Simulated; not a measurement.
An input for the program (NiO2):

File input.yaml:

```yaml
crystal:
  lattice:
    - [2.798781865, 0.0, 0.0]
    - [-1.3993909325, 2.4238161948, 0.0]
    - [0.0, 0.0, 4.618273]
  atoms:
    - { symbol: Ni, position_ang: [0.0, 0.0, 2.3091365], spin: 1.11 }
    - { symbol: O, position_ang: [-1.0e-10, 1.6158774633, 1.3575921494] }
    - { symbol: O, position_ang: [1.3993909326, 0.8079387315, 3.2606808506] }
  symmetry: { detect: false }
kpoints:
  mp_grid: { grid: [11, 11, 6] }
scf:
  occupations: { method: fermi_dirac, width: 0.05 }
  algorithm: direct_min
hamiltonian:
  xc: pbesol
  dispersion: d3bjatm
  pseudopotentials: { kind: all_electron, lapw: { basis_error: 0.001 } }
  hubbard:
    occupation_matrices:
      s0_up:
        matrix:
          - [0.98, 0.0, 0.0, 0.0, 0.0]
          - [0.0, 0.98, 0.0, 0.0, 0.0]
          - [0.0, 0.0, 0.98, 0.0, 0.0]
          - [0.0, 0.0, 0.0, 0.98, 0.0]
          - [0.0, 0.0, 0.0, 0.0, 0.02]
      s0_down:
        matrix:
          - [0.98, 0.0, 0.0, 0.0, 0.0]
          - [0.0, 0.98, 0.0, 0.0, 0.0]
          - [0.0, 0.0, 0.98, 0.0, 0.0]
          - [0.0, 0.0, 0.0, 0.98, 0.0]
          - [0.0, 0.0, 0.0, 0.0, 0.02]
    sites:
      - { site: 0, l: d, u_eff: 5, starting_ns: [{ spin: up, occupation_matrix: s0_up }, { spin: down, occupation_matrix: s0_down }] }
    double_counting: fll
    projectors: atomic
magnetization:
  spin_polarized: true
  magnetic_field: 100
output:
  forces: true
  stress: true
  eigenvalues: true
  hubbard: {}
```

Potentials or basis: all-electron LAPW, scalar-relativistic.

Command:

```bash
$ dft run input.yaml --threads 4 --pin off --max-ram 10240MiB --backend cpu --events-out ev --progress --plain --runs-dir out
```

Q: What does the program do with it?

A: The run stopped without a result. It printed:

Output:

```text
Error: inconsistent input (scf.algorithm, hamiltonian.hubbard.sites[].starting_ns): direct_min with starting_ns but no occupation hold — a minimisation takes the occupations of its own orbitals; add ns_hold, for example {iters: 1}, remove starting_ns, or use the default algorithm
```

Run time: the run behind this (3 atoms in its input) lasted 0.04 s of wall time on 4 threads of Intel Xeon 6975P-C (Granite Rapids). The host was shared, so the time is rough. The program was a development build.
